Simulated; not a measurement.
Bulk crystal (GaSe) after relaxation:

Space group R3m:H (No. 160). a = 3.815 Å, b = 3.815 Å, c = 27.318 Å, α = 90.00°, β = 90.00°, γ = 120.00°
```tsv
atom	site	symmetry	x	y	z
Ga	3a	3m	0.0000	0.0000	0.0453
Ga	3a	3m	0.6667	0.3333	0.2883
Se	3a	3m	0.6667	0.3333	0.0882
Se	3a	3m	0.3333	0.6667	0.2454
```

Miller indices refer to the conventional cell of R3m (No. 160), a = 3.815 Å, b = 3.815 Å, c = 27.318 Å, α = 90.00°, β = 90.00°, γ = 120.00°. The bulk's gap is 1.34 eV.

The (001) slab of 8 planes, 13.9 Å thick with 15 Å of vacuum as cut; outer planes Se (top) and Se (bottom).

These are results of DFT PBE, scalar-relativistic, plane waves, PAW, not measurements. Settings: cutoff 420 eV, Γ-centred mesh 9×9×1 on the computed 8-atom cell, Gaussian smearing of 0.05 eV; no spin polarisation. The cell repeats along c with a dipole correction in the vacuum.

The surface energy is small: either the cut is weakly bound (this functional has no dispersion correction), or the bulk reference is not the lowest structure.

With the atoms at the bulk's places:

- Surface energy (mean of both faces): 0.01 J/m²
- Gap of the slab on the mesh: 1.59 eV

Q: What changes when all atoms relax within this surface cell and its symmetry?

A: The energy changes by under 0.001 J/m² a face. No atom moved: the forces on the slab as cut lay under the relaxation's threshold already, so smaller changes of the spacings aren't resolved.

```json
{
  "Surface energy (mean of both faces)": "0.01 J/m²",
  "Gap of the slab on the mesh": "1.59 eV"
}
```

| plane (bottom to top) | atoms | spacing to next, bulk (Å) | relaxed (Å) | change (%) |
| --- | --- | --- | --- | --- |
| 1 | Se | 1.172 | 1.172 | 0.0 |
| 2 | Ga | 2.469 | 2.469 | 0.0 |
| 3 | Ga | 1.172 | 1.172 | 0.0 |
| 4 | Se | 4.294 | 4.294 | 0.0 |
| 5 | Se | 1.172 | 1.172 | 0.0 |
| 6 | Ga | 2.469 | 2.469 | 0.0 |
| 7 | Ga | 1.172 | 1.172 | 0.0 |
| 8 | Se |  |  |  |

An odd mesh misses points on the zone edge, so a gap read on it can be too wide.

Wall time of the runs, where recorded: PBE single point (8 atoms), 51 s on one thread of Intel Xeon at 2.7 GHz; PBE relaxation (8 atoms), 68 s on one thread of Intel Xeon at 2.7 GHz; PBE cell relaxation (4 atoms), 7 min on one thread of Intel Xeon Platinum 8488C (Sapphire Rapids). Launch command: `dft run input.yaml --threads 1 --pin off --max-ram 2560MiB --backend cpu --events-out ev --progress --plain --runs-dir out`. Each time covers all that its run computed. The hosts were shared with other jobs. The program was a development build.
